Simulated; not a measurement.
This session for a scan of the Hubbard U of GdS, space group Fm-3m with the program, Python API holds a mistake.

Run as a notebook:

```python
import dft
import numpy as np
```

```python
FUNCTIONAL = 'pbesol'
KSPACING = 0.24
WIDTH_EV = 0.1
MAX_ITERATIONS = 4
```

```python
def count_gap(report):
    # lowest empty less highest filled band, counting bands; zero where they overlap
    return max(report.get('gap_by_band_count_ev') or 0.0, 0.0)
```

```python
cell = (
    dft.Lattice.of((0.0, 2.7955984, 2.7955984), (2.7955984, 0.0, 2.7955984), (2.7955984, 2.7955984, 0.0))
    .atom('Gd', (0.0, 0.0, 0.0))
    .atom('S', (0.5, 0.5, 0.5))
    .moments(Gd=7)
)
```

```python
cell.resolved().sites[-1]
```

    Site(symbol='S', position=(0.5, 0.5, 0.5), moment=None, axis=None, held=None, saved=None)

```python
setup = (
    cell.calculation()
    .functional(FUNCTIONAL)
    .basis(19 * dft.Ha)
    .spin('collinear')
    .kpoints(spacing=KSPACING)
    .occupations(dft.OccupationsMethod.FERMI_DIRAC, width=WIDTH_EV)
    .scf(max_iterations=MAX_ITERATIONS)
    .band_table()
)
rows = []
for u in [1.0, 3.0, 5.0, 7.0]:
    summary = setup.hubbard('Gd', 'f', u_eff=u).run().report
    shell = summary['hubbard']['n_scf']
    rows.append((u, count_gap(summary), sum(shell) / len(shell), max(abs(m) for m in summary['site_moments_mub']), summary['n_iterations']))
lines = [','.join(['U_eff eV', 'gap by band count eV', 'Gd f occupation (projector)', 'largest moment muB', 'iterations'])] + [','.join(f'{v:.4f}' if isinstance(v, float) else str(v) for v in row) for row in rows]
print('\n'.join(lines))
with open('plus_u.csv', 'w') as handle:
    handle.write('\n'.join(lines) + '\n')
```

    Traceback (most recent call last):
      File "<cell 6>", line 13, in <module>
        summary = setup.hubbard('Gd', 'f', u_eff=u).run().report
                  ~~~~~~~~~~~~~~~~~~~~~~~~~~~~~~~~~~~~~^^
      ...
    dft.NonConvergedError: did not converge after 4 iterations: dr2 = 1.60e-2 (threshold 1.00e-7), under the density mixer `msr1`, which `scf.mixing.algorithm: auto` chose by the deck's other keys (type `scf.mixing.algorithm: msr1` to keep it); raise `scf.max_iter`, which need not help a stalled SCF, or adjust the mixing (`scf.mixing`) or, under a smearing, its width (`scf.occupations.width`, in either direction: another width is another result); this SCF holds its density and magnetisation to the symmetry operations that it keeps, and cannot end on a state that breaks one of them: if the state sought breaks one, re-run with `crystal.symmetry.detect: false`, without `crystal.symmetry.time_reversal: true`, on a non-collinear deck whose state breaks time reversal, with `crystal.symmetry.time_reversal: false` beside it (there exact exchange or a DFT+U term alone can polarise the run; a magnetic state wants starting moments), where the deck allows it (that run may end on another state, and need not converge either); the iterations of this SCF solved its open shells (`scf.mixing.spin_hold`): under `scf.lower_state_search: off` none does, but the run then seeks no lower state either and [...]

Find the fault and give the corrected session.

The fault: the SCF is allowed too few iterations. The correction:

```diff
--- before
+++ after
@@
 WIDTH_EV = 0.1
-MAX_ITERATIONS = 4
 
@@
     .occupations(dft.OccupationsMethod.FERMI_DIRAC, width=WIDTH_EV)
-    .scf(max_iterations=MAX_ITERATIONS)
     .band_table()
```

Run as a notebook:

(earlier cells as before)

```python
FUNCTIONAL = 'pbesol'
KSPACING = 0.24
WIDTH_EV = 0.1
```

```python
def count_gap(report):
    # lowest empty less highest filled band, counting bands; zero where they overlap
    return max(report.get('gap_by_band_count_ev') or 0.0, 0.0)
```

```python
cell = (
    dft.Lattice.of((0.0, 2.7955984, 2.7955984), (2.7955984, 0.0, 2.7955984), (2.7955984, 2.7955984, 0.0))
    .atom('Gd', (0.0, 0.0, 0.0))
    .atom('S', (0.5, 0.5, 0.5))
    .moments(Gd=7)
)
```

```python
cell.resolved().sites[-1]
```

    Site(symbol='S', position=(0.5, 0.5, 0.5), moment=None, axis=None, held=None, saved=None)

```python
setup = (
    cell.calculation()
    .functional(FUNCTIONAL)
    .basis(19 * dft.Ha)
    .spin('collinear')
    .kpoints(spacing=KSPACING)
    .occupations(dft.OccupationsMethod.FERMI_DIRAC, width=WIDTH_EV)
    .band_table()
)
rows = []
for u in [1.0, 3.0, 5.0, 7.0]:
    summary = setup.hubbard('Gd', 'f', u_eff=u).run().report
    shell = summary['hubbard']['n_scf']
    rows.append((u, count_gap(summary), sum(shell) / len(shell), max(abs(m) for m in summary['site_moments_mub']), summary['n_iterations']))
lines = [','.join(['U_eff eV', 'gap by band count eV', 'Gd f occupation (projector)', 'largest moment muB', 'iterations'])] + [','.join(f'{v:.4f}' if isinstance(v, float) else str(v) for v in row) for row in rows]
print('\n'.join(lines))
with open('plus_u.csv', 'w') as handle:
    handle.write('\n'.join(lines) + '\n')
```

    U_eff eV,gap by band count eV,Gd f occupation (projector),largest moment muB,iterations
    1.0000,0.0000,7.1685,6.8423,10
    3.0000,0.0000,7.0776,6.9633,10
    5.0000,0.0000,7.0400,7.0132,10
    7.0000,0.0000,7.0247,7.0333,9

Notes:
- Open f shells: with a Hubbard U, without spin-orbit coupling; the state reached hangs on the start and needn't be the lowest.
- For a metal this k-point mesh is coarse: on a finer one energies can move by several to tens of meV an atom and pressures by half a GPa or more, differences at one mesh by less.
- A gap by band count of zero or less means overlapping bands, a metal.
- The structure comes from a database of computed cells and needn't be a stable or known phase.
- Levels are Kohn-Sham eigenvalues on this mesh, without spin-orbit coupling.
- Shell occupations and the effect of U depend on the projectors; a run with no .spin step is spin-unpolarised, and each U may end in a state that isn't the lowest.
- Wall time of the script: 34 s on 1 thread of Arm Neoverse V1, with other jobs on the host, peak memory 0.52 GiB.
